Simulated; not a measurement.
**ZnS with Au replacing Zn: field gradients at two levels of theory**

Cell: a supercell of ZnS (space group P6_3mc) built from an entry of the Crystallography Open Database (COD), with the ions relaxed around the defect (PBE).

Space group P3m1 (No. 156); a = 7.6240, c = 18.6900 Å, γ = 120.00°.

| site | Wyckoff | site symmetry | x | y | z |
| --- | --- | --- | --- | --- | --- |
| Zn1 | 3d | .m. | 0.6663 | 0.8331 | 0.9989 |
| Zn2 | 1c | 3m. | 0.6667 | 0.3333 | 0.9968 |
| Zn5 | 3d | .m. | 0.6632 | 0.8316 | 0.5027 |
| Zn6 | 1c | 3m. | 0.6667 | 0.3333 | 0.5013 |
| Zn9 | 3d | .m. | 0.8326 | 0.1674 | 0.1635 |
| Zn12 | 1b | 3m. | 0.3333 | 0.6667 | 0.1657 |
| Zn13 | 1a | 3m. | 0.0000 | 0.0000 | 0.6673 |
| Zn14 | 3d | .m. | 0.9990 | 0.4995 | 0.6682 |
| Au | 1a | 3m. | 0.0000 | 0.0000 | 0.3350 |
| Zn18 | 3d | .m. | 0.0027 | 0.5013 | 0.3345 |
| Zn21 | 3d | .m. | 0.8336 | 0.1664 | 0.8330 |
| Zn24 | 1b | 3m. | 0.3333 | 0.6667 | 0.8332 |
| S25 | 3d | .m. | 0.6662 | 0.8331 | 0.1246 |
| S26 | 1c | 3m. | 0.6667 | 0.3333 | 0.1220 |
| S29 | 3d | .m. | 0.6653 | 0.8327 | 0.6268 |
| S30 | 1c | 3m. | 0.6667 | 0.3333 | 0.6257 |
| S33 | 3d | .m. | 0.8277 | 0.1723 | 0.2884 |
| S36 | 1b | 3m. | 0.3333 | 0.6667 | 0.2911 |
| S37 | 1a | 3m. | 0.0000 | 0.0000 | 0.7917 |
| S38 | 3d | .m. | 0.9999 | 0.4999 | 0.7924 |
| S41 | 1a | 3m. | 0.0000 | 0.0000 | 0.4647 |
| S42 | 3d | .m. | 0.9999 | 0.5000 | 0.4584 |
| S45 | 3d | .m. | 0.8338 | 0.1662 | 0.9578 |
| S48 | 1b | 3m. | 0.3333 | 0.6667 | 0.9581 |

One atom of each set is listed.

First run. Level of theory: DFT, PBE, plane waves and PAW, scalar-relativistic, 420 eV cutoff, Γ-centred 3×3×1 k-points, Fermi–Dirac smearing 0.01 eV, cell charge +1.

| site | V_zz (10²¹ V/m²) | η |
| --- | --- | --- |
| Zn1 | 0.60 | 0.35 |
| Zn2 | 0.84 | 0.00 |
| Zn5 | -1.27 | 0.32 |
| Zn6 | -0.88 | 0.00 |
| Zn9 | 1.01 | 0.10 |
| Zn12 | 0.62 | 0.00 |
| Zn14 | -0.36 | 0.39 |
| Au | -21.1 | 0.00 |
| Zn18 | 1.99 | 0.62 |
| S25 | 0.82 | 0.81 |
| S29 | 0.43 | 0.54 |
| S33 | 6.65 | 0.49 |
| S41 | -0.82 | 0.00 |
| S42 | 0.56 | 0.84 |

Second run. The same atoms and settings, except that the functional is r2SCAN and the cutoff is 500 eV.

(1) What does the second run give?

Answers

(1) 

```tsv
site	V_zz	η	change of V_zz
Zn1	0.65	0.33	+0.05
Zn2	0.90	0.00	+0.06
Zn5	-1.30	0.34	-0.03
Zn6	-0.90	0.00	-0.02
Zn9	1.07	0.12	+0.06
Zn12	0.65	0.00	+0.03
Zn14	-0.38	0.38	-0.02
Au	-23.0	0.00	-1.88
Zn18	2.06	0.64	+0.07
S25	0.80	0.74	-0.02
S29	0.46	0.50	+0.03
S33	7.18	0.46	+0.53
S41	-0.73	0.00	+0.09
S42	0.55	0.95	-0.01
```

The largest change of V_zz is on Au, from -21.1 to -23.0. In per cent, |V_zz| changes by +9 on Au, +8 on S (all sites that start above 2). The table leaves out 10 of the 24 sites, with |V_zz| up to 1.19; their tensors move by 0.02 at most along any direction. The statements above cover all sites.

The run isn't spin-polarised, and a state with spin may lie lower. The defect repeats with the cell of 48 atoms, so it feels its images: sites between two images don't show the values beside a lone defect, and zeros or small values of η there can come from the images' arrangement. S and Zn carry a gradient in the pure host already, so the values there aren't the defect's effect alone. The relaxation keeps the site symmetry 3m of the start, so the impurity can move only along its axis; a distortion that would localise the partly filled state isn't explored. A uniform background compensates the cell's charge. The defect cell has no gap above 0.1 eV on its mesh, so the values can hang on the smearing and the k-mesh. Spin–orbit coupling is left out, which by the program's warning shifts gradients at and beside heavy atoms such as Au by some per cent, and by up to a factor of two.
For the second run: With these PAW files V_zz is typically within 2 to 3 % of all-electron values, but misses above 10 % occur on Au, Zn.

Timing: of two timed runs behind this (inputs of 48 atoms), the shorter took 92 s of wall time and the longer 2.8 min, on 4 threads of Arm Neoverse V1 or Arm Neoverse V2. Launch command: `dft run input.yaml --threads 4 --pin off --max-ram 8192MiB --backend cpu --events-out ev --progress --plain --runs-dir out`. The machines were shared with other jobs. The program was a development build.
